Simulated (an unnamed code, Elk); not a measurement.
## Bands of SrO

```
CELL_PARAMETERS angstrom
0.00000 2.56980 2.56980
2.56980 0.00000 2.56980
2.56980 2.56980 0.00000
ATOMIC_POSITIONS crystal
Sr 0.00000 0.00000 0.00000
O 0.50000 0.50000 0.50000
```

Atoms are numbered in the order listed.

The conventional cell has a = 5.140 Å, b = 5.140 Å, c = 5.140 Å, α = 90.00°, β = 90.00°, γ = 90.00°. Around Sr (atom 1) lie 6 O at 2.57 Å. Around O (atom 2) lie 6 Sr at 2.57 Å.

The cell is COD entry 1100027, as deposited and not checked against the literature; nothing was relaxed. It is an old determination, and later ones may differ.

These are results of Elk 11.2.3 with local patches, DFT, PBE, all-electron APW+lo, Dirac cores, scalar-relativistic bands, not measurements.

Numerical set-up: a Γ-centred 9×9×9 k mesh, Fermi–Dirac smearing of 0.0136 eV, R·Kmax = 8 on the mean sphere radius, lmax = 10, no spin polarisation; local orbitals for empty d or f shells were added to the species files; the unnamed code's LAPW agrees with Elk's plain run of this crystal within 0.15 eV in the gap (where the two part, Elk's levels and gaps are left out).

Points in fractions of the reciprocal vectors of this cell: Γ (0, 0, 0), X (0.5, 0, 0.5), U (0.625, 0.25, 0.625), K (0.375, 0.375, 0.75), L (0.5, 0.5, 0.5), W (0.5, 0.25, 0.75). The path joins them by straight lines in the order Γ–X–U–K–Γ–L–W–X; legs that retrace an earlier one aren't tabulated. Energies are in eV from the top of the valence band.

(1) Is there a gap, and where are the band edges?

(2) List the levels between -8 and 6 eV at the symmetry points.

(3) What is the character of the state at the top of the valence band on the path?

(4) What is the character of the state at the bottom of the conduction band on the path?

## Answers

(1) 3.33 eV, indirect from Γ to X (0.5, 0, 0.5).

(2) 
Γ: 0.00 (×3), 4.03
X: -0.40, -0.08 (×2), 3.33
U: -0.93, -0.56, -0.45, 4.84
K: -0.93, -0.56, -0.45, 4.84
L: -2.14, -1.11 (×2)
W: -1.11, -0.42 (×2)

(3) O p 77 % inside the spheres, with 19 % between them (or in higher l).

(4) Sr d 40 % inside the spheres, with 58 % between them (or in higher l).

Wall-clock times with 2 atoms in the input: unnamed code, 9.4 s on one thread (processor not recorded). Some hosts were shared, so the times are rough. The unnamed code was a development build.
